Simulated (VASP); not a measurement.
# CrSe2 (P-3m1) in VASP: further runs

One crystal, CrSe2, is run at these levels: LDA; tasks: single point.

All numbers are computed with VASP 6.6.1; they aren't measurements. Logs are shortened: lines on timing, memory, paths and dates and some standing lists are left out, and cuts for length are marked.

## Step 1: Starting point

Symmetry: P-3m1, No. 164, trigonal system. The conventional cell has a = 3.528 Å, b = 3.528 Å, c = 5.773 Å, α = 90.00°, β = 90.00°, γ = 120.00°. Se (site symmetry 3m) has 3 Cr at 2.49 Å as nearest neighbours. Around Cr (site symmetry -3m) lie 6 Se at 2.49 Å.

The cell comes from a database or a generator and needn't be the stable form of this composition.

## Step 2: Single point, LDA, collinear spin, ferromagnetic start

INCAR reads:

```
ALGO = Fast ; EDIFF = 1E-6
ENCUT = 520 ; ISIF = 2
ISMEAR = 0 ; ISPIN = 2
LASPH = True ; LCHARG = False
LMAXMIX = 4 ; LORBIT = 11
LREAL = False ; LWAVE = False
MAGMOM = 0 0 3 ; NBANDS = 23
NELM = 120 ; PREC = Accurate
SIGMA = 0.1
```

KPOINTS reads:

```
k-points
0
Gamma
  9 9 5
```

POSCAR reads:

```
CrSe2
3.5281
    0.999990307418      0.000000000000      0.000000000000
   -0.499995153709      0.866017009750      0.000000000000
    0.000000000000      0.000000000000      1.636299102293
Se Cr
2 1
Direct
    0.3333333333      0.6666666667      0.2471489900
    0.6666666667      0.3333333333      0.7528510100
    0.0000000000      0.0000000000      0.0000000000
```

Potentials or basis: VASP PAW LDA potentials, release 54 (Se, Cr_pv).

Command:

```bash
cat potpaw_LDA.54/Se/POTCAR potpaw_LDA.54/Cr_pv/POTCAR > POTCAR
mpirun -np 1 vasp_std > vasp.out
```

OUTCAR:

```text
EDIFF = 1E-6
   ENCUT = 520
   ISIF = 2
   ISMEAR = 0
   ISPIN = 2
   LASPH = True
   LORBIT = 11
   LREAL = False
   NELM = 120
   PREC = Accurate

 ion  position               nearest neighbor table
   1  0.333  0.667  0.247-   3 2.49   3 2.49   3 2.49
   2  0.667  0.333  0.753-   3 2.49   3 2.49   3 2.49
   3  0.000  0.000  0.000-   1 2.49   2 2.49   1 2.49   2 2.49   2 2.49   1 2.49

  LATTYP: Found a hexagonal cell.
 ALAT       =     3.5280658036
 C/A-ratio  =     1.6363149624

  Lattice vectors:

 A1 = (   3.5280658036,   0.0000000000,   0.0000000000)
 A2 = (  -1.7640329018,   3.0553946121,   0.0000000000)
 A3 = (   0.0000000000,   0.0000000000,   5.7730268628)

Analysis of symmetry for initial positions (statically):
=====================================================================
 Subroutine PRICEL returns:
 Original cell was already a primitive cell.

 Routine SETGRP: Setting up the symmetry group for a
 hexagonal supercell.

 Subroutine GETGRP returns: Found 12 space group operations
 (whereof 12 operations were pure point group operations)
 out of a pool of 24 trial point group operations.

The static configuration has the point symmetry D_3d.

Analysis of symmetry for dynamics (positions and initial velocities):
=====================================================================
 Subroutine PRICEL returns:
 Original cell was already a primitive cell.

 Routine SETGRP: Setting up the symmetry group for a
 hexagonal supercell.

 Subroutine GETGRP returns: Found 12 space group operations
 (whereof 12 operations were pure point group operations)
 out of a pool of 24 trial point group operations.

The dynamic configuration has the point symmetry D_3d.

Analysis of structural, dynamic, and magnetic symmetry:
=====================================================================
 Subroutine PRICEL returns:
 Original cell was already a primitive cell.

 Routine SETGRP: Setting up the symmetry group for a
 hexagonal supercell.

 Subroutine GETGRP returns: Found 12 space group operations
 (whereof 12 operations were pure point group operations)
 out of a pool of 24 trial point group operations.

The overall configuration has the point symmetry D_3d.

 Subroutine INISYM returns: Found 12 space group operations
 (whereof 12 operations are pure point group operations),
 and found     1 'primitive' translations

----------------------------------------------------------------------------------------

                                     Primitive cell

  volume of cell :      62.2311

  direct lattice vectors                    reciprocal lattice vectors
     3.528065804  0.000000000  0.000000000     0.283441425  0.163644983  0.000000000
    -1.764032902  3.055394612  0.000000000     0.000000000  0.327289966  0.000000000
     0.000000000  0.000000000  5.773026863     0.000000000  0.000000000  0.173219357

  length of vectors
     3.528065804  3.528065804  5.773026863     0.327289966  0.327289966  0.173219357

  position of ions in fractional coordinates (direct lattice)
     0.333333333  0.666666667  0.247148990
     0.666666667  0.333333333  0.752851010
     0.000000000  0.000000000  0.000000000

  ion indices of the primitive-cell ions
   primitive index   ion index
                 1           1
                 2           2
                 3           3

----------------------------------------------------------------------------------------

 KPOINTS: k-points

Automatic generation of k-mesh.
 Grid dimensions read from file:
 generate k-points for:    9    9    5

 Generating k-lattice:

  Cartesian coordinates                     Fractional coordinates (reciprocal lattice)
     0.031493492  0.018182776  0.000000000     0.111111111  0.000000000  0.000000000
     0.000000000  0.036365552  0.000000000     0.000000000  0.111111111  0.000000000
     0.000000000  0.000000000  0.034643871     0.000000000  0.000000000  0.200000000

  Length of vectors
     0.036365552  0.036365552  0.034643871

  Shift w.r.t. Gamma in fractional coordinates (k-lattice)
     0.000000000  0.000000000  0.000000000

 Subroutine IBZKPT returns following result:
 ===========================================

 Found     50 irreducible k-points:

 Following reciprocal coordinates:
            Coordinates               Weight
  0.000000  0.000000  0.000000      1.000000
  0.111111 -0.000000  0.000000      6.000000
  0.222222 -0.000000  0.000000      6.000000
  0.333333 -0.000000  0.000000      6.000000
  0.444444 -0.000000  0.000000      6.000000
  0.111111  0.111111  0.000000      6.000000
[... 16 lines left out ...]
  0.222222  0.111111  0.200000     12.000000
 -0.111111  0.333333  0.200000     12.000000
 [... further k-points ...]
   k-points           NKPTS =     50   k-points in BZ     NKDIM =     50   number of bands    NBANDS=     23
   number of dos      NEDOS =    301   number of ions     NIONS =      3
   total plane-waves  NPLWV =  37632
   dimension x,y,z NGX =    28 NGY =   28 NGZ =   48
   dimension x,y,z NGXF=    56 NGYF=   56 NGZF=   96
   ions per type =               2   1
   NGX,Y,Z   is equivalent  to a cutoff of  13.19, 13.19, 13.82 a.u.
   NGXF,Y,Z  is equivalent  to a cutoff of  26.39, 26.39, 27.65 a.u.
 SYSTEM =  unknown system
   PREC   = accura    normal or accurate (medium, high low for compatibility)
   ISTART =      0    job   : 0-new  1-cont  2-samecut
   ICHARG =      2    charge: 1-file 2-atom 10-const
   ISPIN  =      2    spin polarized calculation?
   LNONCOLLINEAR =      F non collinear calculations
   LSORBIT =      F    spin-orbit coupling
   LASPH  =      T    aspherical Exc in radial PAW
   ENCUT  =  520.0 eV  38.22 Ry    6.18 a.u.   6.56  6.56 10.73*2*pi/ulx,y,z
   NELM   =    120;   NELMIN=  2; NELMDL= -5     # of ELM steps
   EDIFF  = 0.1E-05   stopping-criterion for ELM
   LREAL  =      F    real-space projection
   EDIFFG = 0.1E-04   stopping-criterion for IOM
   NSW    =      0    number of steps for IOM
   IBRION =     -1    ionic relax: 0-MD 1-quasi-New 2-CG
   NFREE  =      0    steps in history (QN), initial steepest desc. (CG)
   ISIF   =      2    stress and relaxation
   ISYM   =      2    0-nonsym 1-usesym 2-fastsym
   POTIM  = 0.5000    time-step for ionic-motion
   TEBEG  =    0.0;   TEEND  =   0.0 temperature during run
   PSTRESS=    0.0 pullay stress
   NELECT =      24.0000    total number of electrons
   NUPDOWN=      -1.0000    fix difference up-down
   EMIN   =  10.00;   EMAX   =-10.00  energy-range for DOS
   EFERMI =   0.00;   METHOD = LEGACY
   ISMEAR =     0;   SIGMA  =   0.10  broadening in eV -4-tet -1-fermi 0-gaus
   EFERMI_NEDOS =   21; number of points for ismear=-14 and -15
   IALGO  =     68    algorithm
   IMIX   =      4    mixing-type and parameters
     AMIX     =   0.40;   BMIX     =  1.00
     AMIX_MAG =   1.60;   BMIX_MAG =  1.00
  volume/ion in A,a.u.               =      20.74       139.99
  Fermi-wavevector in a.u.,A,eV,Ry     =   1.191634  2.251861 19.320144  1.419991
  Thomas-Fermi vector in A             =   2.327691
   LORBIT       =     11    0 simple, 1 ext, 2 COOP (PROOUT), +10 PAW based schemes
   GGA     = CA    functional components
   LHFCALC =     F    Hartree Fock is set to
   AEXX    =    0.0000 exact exchange contribution
   IVDW    =     0    specifies the selected vdW correction
   LEPSILON=     F    determine dielectric tensor
   LRPA    =     F    only Hartree local field effects (RPA)
 spin polarized calculation
 RMM-DIIS sequential band-by-band and
 Gauss-broadening in eV      SIGMA  =   0.10
  energy-cutoff  :      520.00
  volume of cell :       62.23
 maximum number of plane-waves:      1713
 NGX is ok and might be reduce to    28
   NGX = 13   NGY = 13   NGZ = 21

 number of electron      23.9999998 magnetization       2.1347533

 Free energy of the ion-electron system (eV)
  ---------------------------------------------------
  ext. energy  EPLUGINS =         0.00000000
  ---------------------------------------------------
  free energy    TOTEN  =       -19.92387011 eV

  energy without entropy =      -19.91390634  energy(sigma->0) =      -19.91888823

 E-fermi :   4.4274     XC(G=0): -10.4402

 val. band max:        4.4151166612   @ k =   0.3333  -0.0000   0.4000
 cond. band min:       4.4294140529   @ k =   0.2222  -0.0000   0.2000
 fundamental gap:      0.0142973917
 Fermi energy:         4.4274481607

 spin component 1

 k-point     1 :       0.0000    0.0000    0.0000
  band No.  band energies     occupation
      1     -39.0995      1.00000
      2     -39.0991      1.00000
      3     -39.0991      1.00000
      4      -9.6657      1.00000
      5      -7.9388      1.00000
      6      -1.0264      1.00000
[... 15 lines left out ...]
     22      15.3837      0.00000
     23      16.5382      0.00000

 k-point     2 :       0.1111   -0.0000    0.0000
  band No.  band energies     occupation
      1     -39.1022      1.00000
      2     -39.0998      1.00000
      3     -39.0989      1.00000
      4      -9.5299      1.00000
      5      -7.8918      1.00000
      6      -0.8534      1.00000
[... 15 lines left out ...]
     22      15.2228      0.00000
     23      15.4817      0.00000

 k-point     3 :       0.2222   -0.0000    0.0000
  band No.  band energies     occupation
      1     -39.1099      1.00000
      2     -39.1017      1.00000
      3     -39.0975      1.00000
      4      -9.1485      1.00000
      5      -7.7771      1.00000
      6      -0.3593      1.00000
[... 15 lines left out ...]
     22      14.4334      0.00000
     23      14.4721      0.00000
[... 495 lines left out ...]
 k-point    23 :       0.2222    0.1111    0.2000
  band No.  band energies     occupation
      1     -39.1150      1.00000
      2     -39.1040      1.00000
      3     -39.0964      1.00000
      4      -8.7226      1.00000
      5      -7.8209      1.00000
      6       0.0532      1.00000
[... 15 lines left out ...]
     22      14.1289      0.00000
     23      14.8694      0.00000

 k-point    24 :      -0.1111    0.3333    0.2000
  band No.  band energies     occupation
      1     -39.1150      1.00000
      2     -39.1040      1.00000
      3     -39.0964      1.00000
      4      -8.7387      1.00000
      5      -7.7949      1.00000
      6      -0.0713      1.00000
[... 15 lines left out ...]
     22      14.3198      0.00000
     23      15.4157      0.00000

 [... further k-points ...]

 spin component 2

 k-point     1 :       0.0000    0.0000    0.0000
  band No.  band energies     occupation
      1     -36.8923      1.00000
      2     -36.8679      1.00000
      3     -36.8679      1.00000
      4      -9.7060      1.00000
      5      -8.0374      1.00000
      6      -0.8522      1.00000
[... 15 lines left out ...]
     22      15.8313      0.00000
     23      16.8900      0.00000

 k-point     2 :       0.1111   -0.0000    0.0000
  band No.  band energies     occupation
      1     -36.8916      1.00000
      2     -36.8716      1.00000
      3     -36.8688      1.00000
      4      -9.5729      1.00000
      5      -7.9892      1.00000
      6      -0.6808      1.00000
[... 15 lines left out ...]
     22      15.5026      0.00000
     23      15.7192      0.00000

 k-point     3 :       0.2222   -0.0000    0.0000
  band No.  band energies     occupation
      1     -36.8899      1.00000
      2     -36.8808      1.00000
      3     -36.8710      1.00000
      4      -9.1999      1.00000
      5      -7.8708      1.00000
      6      -0.1893      1.00000
[... 15 lines left out ...]
     22      14.7766      0.00000
     23      14.7834      0.00000
[... 495 lines left out ...]
 k-point    23 :       0.2222    0.1111    0.2000
  band No.  band energies     occupation
      1     -36.8886      1.00000
      2     -36.8867      1.00000
      3     -36.8737      1.00000
      4      -8.7827      1.00000
      5      -7.9092      1.00000
      6       0.2295      1.00000
[... 15 lines left out ...]
     22      14.2510      0.00000
     23      15.1361      0.00000

 k-point    24 :      -0.1111    0.3333    0.2000
  band No.  band energies     occupation
      1     -36.8886      1.00000
      2     -36.8867      1.00000
      3     -36.8737      1.00000
      4      -8.7982      1.00000
      5      -7.8851      1.00000
      6       0.1378      1.00000
[... 15 lines left out ...]
     22      14.6306      0.00000
     23      15.5917      0.00000

 [... further k-points ...]
[... 5 lines left out ...]
  --------------------------------------------------------------------------------------
  -------------------------------------------------------------------------------------
  Total       -2.8830152     -2.8830152     -2.2663228      0.0000000      0.0000000      0.0000000
  in kB      -74.2249566    -74.2249566    -58.3478413      0.0000000      0.0000000      0.0000000
  external PRESSURE =     -68.9325849 kB  Pullay stress =       0.0000000 kB

 VOLUME and BASIS-vectors are now :
 -----------------------------------------------------------------------------
  energy-cutoff  :      520.00
  volume of cell :       62.23
      direct lattice vectors                 reciprocal lattice vectors
     3.528065804  0.000000000  0.000000000     0.283441425  0.163644983  0.000000000
    -1.764032902  3.055394612  0.000000000     0.000000000  0.327289966  0.000000000
     0.000000000  0.000000000  5.773026863     0.000000000  0.000000000  0.173219357

 POSITION                                       TOTAL-FORCE (eV/Angst)
 -----------------------------------------------------------------------------------
     -0.00000      2.03693      1.42680        -0.000000     -0.000000     -0.341838
      1.76403      1.01846      4.34623         0.000000      0.000000      0.341838
      0.00000      0.00000      0.00000        -0.000000      0.000000     -0.000000
 -----------------------------------------------------------------------------------
    total drift:                               -0.000000     -0.000000      0.000000

  FREE ENERGIE OF THE ION-ELECTRON SYSTEM (eV)
  ---------------------------------------------------
  free  energy   TOTEN  =       -19.9238701088 eV

  energy  without entropy=      -19.9139063431  energy(sigma->0) =      -19.91888823

 total charge

# of ion       s       p       d       tot
------------------------------------------
    1        1.481   2.290   0.041   3.811
    2        1.481   2.290   0.041   3.811
    3        0.302   6.279   4.136  10.716
--------------------------------------------------
tot          3.263  10.858   4.218  18.339

 magnetization (x)

# of ion       s       p       d       tot
------------------------------------------
    1       -0.001  -0.154   0.007  -0.148
    2       -0.001  -0.154   0.007  -0.148
    3        0.036   0.013   2.340   2.389
--------------------------------------------------
tot          0.033  -0.296   2.355   2.092
```

Run time: 80 s. Hardware: 1 thread of Intel Xeon Platinum 8559C (Emerald Rapids), shared host; peak memory 0.24 GiB.

Results:

```
Free energy                                           : -19.9239 eV
Pressure                                              : -6.9 GPa
Largest force                                         : 0.342 eV/Å
Band gap on the k mesh                                : none (metal or under the smearing width)
Net moment                                            : 2.13 μB per cell
Site moments                                          : Se -0.15; Cr +2.39 μB
Valence electrons inside the program's atomic spheres : Se 3.81; Cr 10.72
```

Forces in eV/Å, atoms in the order of the input:
```
Se   0.000  0.000 -0.342
Se   0.000  0.000  0.342
Cr   0.000  0.000  0.000
```

Stress tensor (GPa, compression positive):
```
-7.42  0.00  0.00
 0.00 -7.42  0.00
 0.00  0.00 -5.83
```

Caveat: a cell with one magnetic atom can't hold antiferromagnetic order, which such compounds often take. With open d or f shells a metallic result of LDA can be an artefact of self-interaction; +U or a hybrid may open a gap.

## Step 3: Single point, LDA, collinear spin, ferromagnetic start

run.py reads:

```python
from ase import Atoms
from ase.calculators.vasp import Vasp
from ase.dft.bandgap import bandgap

atoms = Atoms(
    ['Se', 'Se', 'Cr'],
    cell=[[3.5280658036, 0.0, 0.0], [-1.7640329018, 3.0553946121, 0.0], [0.0, 0.0, 5.7730268628]],
    scaled_positions=[[0.3333333333, 0.6666666667, 0.24714899], [0.6666666667, 0.3333333333, 0.75285101], [0.0, 0.0, 0.0]],
    pbc=True,
)
atoms.set_initial_magnetic_moments([0.0, 0.0, 3.0])
calc = Vasp(
    directory='calc',
    xc='lda',
    pp='LDA',
    setups='recommended',
    pp_version='54',
    prec='Accurate',
    encut=520,
    ediff=1e-07,
    ismear=0,
    sigma=0.1,
    lreal=False,
    lasph=True,
    nelm=120,
    algo='Normal',
    isif=2,
    lwave=False,
    lcharg=True,
    ispin=2,
    lorbit=11,
    lmaxmix=4,
    lelf=True,
    lvhar=True,
    kpts=[9, 9, 5],
    gamma=True,
    nbands=23,
)
atoms.calc = calc

print('energy (eV):', atoms.get_potential_energy())
print('free energy (eV):', atoms.get_potential_energy(force_consistent=True))
print('forces (eV/A):')
print(atoms.get_forces())
print('stress (eV/A^3, Voigt):', atoms.get_stress())
print('Fermi level (eV):', calc.get_fermi_level())
print('moment (muB):', atoms.get_magnetic_moment())
print('site moments (muB):', atoms.get_magnetic_moments())
gap, top, bottom = bandgap(calc)
print('band gap (eV):', gap, 'from (spin, k, band)', top, 'to', bottom)
```

Potentials or basis: VASP PAW LDA potentials, release 54 (Se, Cr_pv).

Command:

```bash
python run.py
```

Log:

```text
energy (eV): -19.91888857
free energy (eV): -19.92387058
forces (eV/A):
[[-0.         -0.         -0.34186016]
 [ 0.          0.          0.34186016]
 [ 0.          0.          0.        ]]
stress (eV/A^3, Voigt): [ 0.04611815  0.04611815  0.03625058 -0.         -0.         -0.        ]
Fermi level (eV): 4.42722187
moment (muB): 2.135567
site moments (muB): [-0.148 -0.148  2.389]
band gap (eV): 0.0 from (spin, k, band) (None, None, None) to (None, None, None)
```

OUTCAR:

```text
ENCUT = 520.000000
   EDIFF = 1.00e-07
   PREC = Accurate
   ISIF = 2
   ISMEAR = 0
   ISPIN = 2
   LORBIT = 11
   NELM = 120
[... 1507 lines left out ...]

# of ion       s       p       d       tot
------------------------------------------
    1        1.481   2.290   0.041   3.811
    2        1.481   2.290   0.041   3.811
    3        0.302   6.279   4.136  10.717
--------------------------------------------------
tot          3.263  10.858   4.218  18.339

 magnetization (x)

# of ion       s       p       d       tot
------------------------------------------
    1       -0.001  -0.154   0.007  -0.148
    2       -0.001  -0.154   0.007  -0.148
    3        0.036   0.013   2.340   2.389
--------------------------------------------------
tot          0.033  -0.296   2.355   2.092
```

INCAR:

```text
ENCUT = 520.000000
SIGMA = 0.100000
EDIFF = 1.00e-07
ALGO = Normal
PREC = Accurate
ISIF = 2
ISMEAR = 0
ISPIN = 2
LMAXMIX = 4
LORBIT = 11
NBANDS = 23
NELM = 120
LASPH = .TRUE.
LCHARG = .TRUE.
LELF = .TRUE.
LVHAR = .TRUE.
LWAVE = .FALSE.
LREAL = .FALSE.
MAGMOM = 2*0.0000 1*3.0000
```

Run time: 86 s. Hardware: 1 thread of Intel Xeon Platinum 8559C (Emerald Rapids), shared host; peak memory 0.24 GiB.

Results:

* Free energy: -19.9239 eV
* Pressure: -6.9 GPa
* Largest force: 0.342 eV/Å
* Band gap on the k mesh: none (metal or under the smearing width)
* Net moment: 2.14 μB per cell
* Site moments: Se -0.15; Cr +2.39 μB
* Valence electrons inside the program's atomic spheres: Se 3.81; Cr 10.72

Forces on the atoms (eV/Å):
```
Se   0.000  0.000 -0.342
Se   0.000  0.000  0.342
Cr   0.000  0.000  0.000
```

Stress tensor (GPa, compression positive):
```
-7.39  0.00  0.00
 0.00 -7.39  0.00
 0.00  0.00 -5.81
```

Levels at points of the mesh, in eV from the Fermi level:
Spin up:
```tsv
k point	band 11	band 12	band 13	band 14	band 15	band 16
(0.00, 0.00, 0.00)	-0.68	0.64	0.64	0.76	2.63	2.63
```
Spin down:
```csv
k point,band 9,band 10,band 11,band 12,band 13,band 14
"(0.00, 0.00, 0.00)",0.55,0.55,0.67,0.80,0.80,1.18
```

Caveat: a cell with one magnetic atom can't hold antiferromagnetic order, which such compounds often take. With open d or f shells a metallic result of LDA can be an artefact of self-interaction; +U or a hybrid may open a gap.

(Part 1 of 2 ends here.)
